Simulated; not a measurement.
Density of states of MoP₂ (Cmc2_1, a = 3.161 Å, b = 11.225 Å, c = 5.007 Å, α = 90.00°, β = 90.00°, γ = 90.00°), in states per eV and primitive cell, averaged over bins of 0.5 eV. Computed with an electronic-structure code, DFT PBE, scalar-relativistic, plane waves, PAW.

Settings: cutoff 420 eV, Γ-centred mesh 12×12×8 on the computed 6-atom cell, Gaussian smearing of 0.10 eV; no spin polarisation.

The cell is relaxed at this level. The states (both spins) are summed by tetrahedra on a 18×18×12 mesh at the self-consistent density. Energies are bin centres; the table starts no lower than −8 eV and ends at 6 eV, or lower where the solved bands end.

It is a metal at this level.

```tsv
E − E_F (eV)	total	Mo 4d	P 3p	P 3s	Mo 5s
-7.00	0.73	0.11	0.52	0.03	0.04
-6.50	3.42	0.69	2.41	0.15	0.10
-6.00	2.27	0.51	1.52	0.14	0.07
-5.50	2.94	0.79	1.83	0.19	0.09
-5.00	3.06	0.90	1.82	0.20	0.08
-4.50	2.85	0.94	1.64	0.15	0.07
-4.00	3.58	1.30	1.97	0.16	0.07
-3.50	5.18	2.12	2.70	0.16	0.08
-3.00	5.78	2.47	2.99	0.13	0.06
-2.50	5.40	2.35	2.77	0.10	0.04
-2.00	2.70	1.29	1.25	0.06	0.03
-1.50	3.25	1.86	1.14	0.08	0.03
-1.00	4.08	2.82	0.94	0.10	0.03
-0.50	2.21	1.70	0.36	0.05	0.01
0.00	0.98	0.69	0.21	0.03	0.01
0.50	1.12	0.62	0.37	0.07	0.01
1.00	3.07	1.62	1.04	0.23	0.03
1.50	4.01	2.22	1.20	0.34	0.04
2.00	4.94	2.69	1.42	0.47	0.08
2.50	4.24	2.08	1.35	0.47	0.06
3.00	4.09	1.82	1.36	0.50	0.10
3.50	3.01	1.12	1.22	0.28	0.08
4.00	3.35	1.03	1.63	0.20	0.10
4.50	3.92	0.87	2.08	0.20	0.14
5.00	4.08	0.85	2.15	0.18	0.18
5.50	3.50	0.66	1.63	0.13	0.24
```

The columns after the total are the main Löwdin projections on the occupied valence shells of the potentials; 1 other is left out. The rest of the total lies in those, in shells that are empty in the free atom, which aren't projected, and between the atoms.

Whether MoP2 exists in this form wasn't checked.

Timing: 3 timed runs behind this took 3.3 s to 2.4 min of wall time each, on 1 to 2 threads of Arm Neoverse V2 (where recorded). Of these: PBE single point, 2.4 min on 2 threads. Launch command of the longest: `dft run input.yaml --threads 2 --pin off --max-ram 5120MiB --backend cpu --events-out ev --progress --plain --runs-dir out`. Some hosts were shared, so the times are rough. The program was a development build.
